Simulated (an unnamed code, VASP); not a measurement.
CuNi in VASP and in the unnamed code

```
Cu Ni
1.0
     1.23899    0.71533    4.07152
    -1.23899    0.71533    4.07152
     0.00000   -1.43066    4.07152
Cu Ni
1 1
Direct
  0.00000 0.00000 0.00000
  0.50000 0.50000 0.50000
```

The cell comes from a database or a generator and needn't be the stable form of this composition.

Alike in both runs: task relaxation of cell and atoms; functional PBE; k mesh 9 × 9 × 9; occupations gaussian, width 0.1 eV; no spin polarisation.

|  | VASP | unnamed code |
| --- | --- | --- |
| version | VASP 6.6.1 | unnamed code |
| potentials or method | VASP PAW PBE potentials, release 64 (Cu, Ni) | scalar-relativistic, plane waves, PAW |
| plane-wave cutoff (eV) | 600 | 420 |
| valence electrons in the cell | 21 | 37 |

The unnamed code gave:

| Quantity | Value |
| --- | --- |
| gap on the k mesh at the Fermi level, each at its own relaxed structure (eV) | none |
| relaxed volume (Å³/atom) | 11.28 |
| relaxed cell length with the largest relative difference (Å) | 4.383 |
| energy change over the relaxation (meV/atom) | -12 |

Task: What did VASP give for the same quantities?

Result: gap on the k mesh at the Fermi level, each at its own relaxed structure (eV): none; relaxed volume (Å³/atom): 11.32; relaxed cell length with the largest relative difference (Å): 4.384; energy change over the relaxation (meV/atom): -13.

A gap of «none» marks a metal or a gap that the smearing closes. The two sets of potentials don't hold the same shells in valence.

 Spin polarisation is off, so any magnetic state and its effect on volume and gap are missing.

Run times:

- unnamed code: 13 s of wall time on 1 thread of an Arm Neoverse V1, started by `dft run input.yaml --threads 1 --pin off --max-ram 2560MiB --backend cpu --events-out ev --progress --plain --runs-dir out`.

Each time is that of a single run on a host shared with other jobs, which can slow it. The unnamed code's time covers its whole relaxation, of 4 steps. The unnamed code was a development build. These times show the scale of the cost.
